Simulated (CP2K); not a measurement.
Write the native input for CP2K 2026.2 that does the following.

```yaml
Task: relaxation of cell and atoms
Functional: RPBE
Potentials_or_basis: GTH_POTENTIALS Ni GTH-PBE-q18; TZVP-MOLOPT-SR-GTH basis
Density_cutoff: 8163 eV
k_mesh: 13 × 13 × 13
Occupations: fermi-dirac, width 0.05 eV
Spin: collinear spin, ferromagnetic start
Starting_moments: "[1.0] μB"
SCF_solver: diagonalisation with k points
Quickstep_method: GPW
EPS_DEFAULT: 1.0E-10
EPS_SCF: 5.0E-6
MAX_SCF: 150
SCF_GUESS: ATOMIC
Mesh_centred_on_Gamma: yes
CHOLESKY: OFF
EPS_EIGVAL: 1.0E-7
MIXING_METHOD: PULAY_MIXING
MIXING_ALPHA: 0.4
NBUFFER: 5
NGRIDS: 4
EXTRAPOLATION: USE_PREV_P
Basis_sets: Ni TZVP-MOLOPT-SR-GTH-q18
Potentials: Ni GTH-PBE-q18 of GTH_POTENTIALS
MULTIPLICITY_of_the_start: 3
ADDED_MOS: "[11, 13]"
Optimiser: BFGS
Most_steps: 40
KEEP_SPACE_GROUP: yes
Force_threshold_eV/A: 0.03 eV/Å
PRESSURE_TOLERANCE_bar: 500 bar
Target_pressure_GPa: 0 GPa
REL_CUTOFF_Ry: 60 Ry
MIXING_BETA_1/bohr: 1.5 1/bohr
CUTOFF_of_the_grids: 600 Ry
```

Crystal: Ni.

```
Ni
1.0
     2.45730    0.00000    0.00000
     1.22865    2.12808    0.00000
     1.22865    0.70936    2.00638
Ni
1
Cartesian
  0.0000 0.0000 0.0000
```

The input as run:

ni_vcrelax.inp

```
&GLOBAL
  PROJECT ni_vcrelax
  RUN_TYPE CELL_OPT
  PRINT_LEVEL LOW
&END GLOBAL
&FORCE_EVAL
  METHOD QS
  STRESS_TENSOR ANALYTICAL
  &DFT
    BASIS_SET_FILE_NAME BASIS_MOLOPT_UCL
    POTENTIAL_FILE_NAME GTH_POTENTIALS
    UKS T
    MULTIPLICITY 3
    &MGRID
      CUTOFF 600
      REL_CUTOFF 60
      NGRIDS 4
    &END MGRID
    &QS
      METHOD GPW
      EPS_DEFAULT 1.0E-10
      EXTRAPOLATION USE_PREV_P
    &END QS
    &KPOINTS
      SCHEME MONKHORST-PACK 13 13 13
      GAMMA_CENTERED T
    &END KPOINTS
    &SCF
      SCF_GUESS ATOMIC
      EPS_SCF 5.0E-6
      MAX_SCF 150
      ADDED_MOS 11 13
      CHOLESKY OFF
      EPS_EIGVAL 1.0E-7
      &DIAGONALIZATION ON
        ALGORITHM STANDARD
      &END DIAGONALIZATION
      &MIXING ON
        METHOD PULAY_MIXING
        ALPHA 0.4
        BETA 1.5
        NBUFFER 5
      &END MIXING
      &SMEAR ON
        METHOD FERMI_DIRAC
        ELECTRONIC_TEMPERATURE 580.23
      &END SMEAR
    &END SCF
    &XC
      &XC_FUNCTIONAL
        &GGA_X_RPBE
        &END GGA_X_RPBE
        &GGA_C_PBE
        &END GGA_C_PBE
      &END XC_FUNCTIONAL
    &END XC
    &PRINT
      &KPOINTS ON
      &END KPOINTS
      &MULLIKEN ON
        &EACH
          CELL_OPT 0
        &END EACH
        ADD_LAST NUMERIC
      &END MULLIKEN
      &MO ON
        ENERGIES T
        OCCUPATION_NUMBERS T
        &EACH
          QS_SCF 0
          CELL_OPT 0
        &END EACH
        ADD_LAST NUMERIC
      &END MO
    &END PRINT
  &END DFT
  &SUBSYS
    &CELL
      ABC 2.4572992075 2.4572992075 2.4572992075
      ALPHA_BETA_GAMMA 59.9999999996 60.0000000007 60.0000000011
      PERIODIC XYZ
    &END CELL
    &COORD
      Ni  0.0000000000 0.0000000000 0.0000000000
    &END COORD
    &KIND Ni
      BASIS_SET TZVP-MOLOPT-SR-GTH-q18
      POTENTIAL GTH-PBE-q18
      MAGNETIZATION 1.0
    &END KIND
    &PRINT
      &ATOMIC_COORDINATES ON
      &END ATOMIC_COORDINATES
      &CELL ON
      &END CELL
    &END PRINT
  &END SUBSYS
  &PRINT
    &FORCES ON
    &END FORCES
    &STRESS_TENSOR ON
    &END STRESS_TENSOR
  &END PRINT
&END FORCE_EVAL
&MOTION
  &CELL_OPT
    OPTIMIZER BFGS
    MAX_ITER 40
    MAX_FORCE [eV*angstrom^-1] 0.03
    RMS_FORCE [eV*angstrom^-1] 0.03
    MAX_DR 1.0E-2
    RMS_DR 1.0E-2
    EXTERNAL_PRESSURE [bar] 0.0
    PRESSURE_TOLERANCE [bar] 500
    KEEP_SPACE_GROUP T
  &END CELL_OPT
  &PRINT
    &TRAJECTORY ON
    &END TRAJECTORY
    &CELL ON
    &END CELL
    &FORCES ON
    &END FORCES
    &STRESS ON
    &END STRESS
    &RESTART OFF
    &END RESTART
    &RESTART_HISTORY OFF
    &END RESTART_HISTORY
  &END PRINT
&END MOTION
```

Potentials or basis: GTH_POTENTIALS Ni GTH-PBE-q18; TZVP-MOLOPT-SR-GTH basis.

Command:

```console
$ OMP_NUM_THREADS=1 cp2k.psmp -i ni_vcrelax.inp -o ni_vcrelax.out
```

Results of the run:

```
Energy gained by relaxing : 30.2 meV/atom
Ionic steps               : 6
Pressure after relaxing   : 0.0 GPa
Net moment                : 0.64 μB per cell
Absolute moment           : 0.76 μB per cell
Site moments              : Ni +0.64 μB
```

Caveat: more than 0.5 GPa of stress was left at the end, so the final cell isn't listed; the potentials were made for another functional, which shifts forces and pressure; the basis of atomic orbitals isn't converged, which shifts pressures, moduli and gaps.

Run time: 36 min on 1 thread of Arm Neoverse V1, with other jobs on the host, peak memory 0.55 GiB.
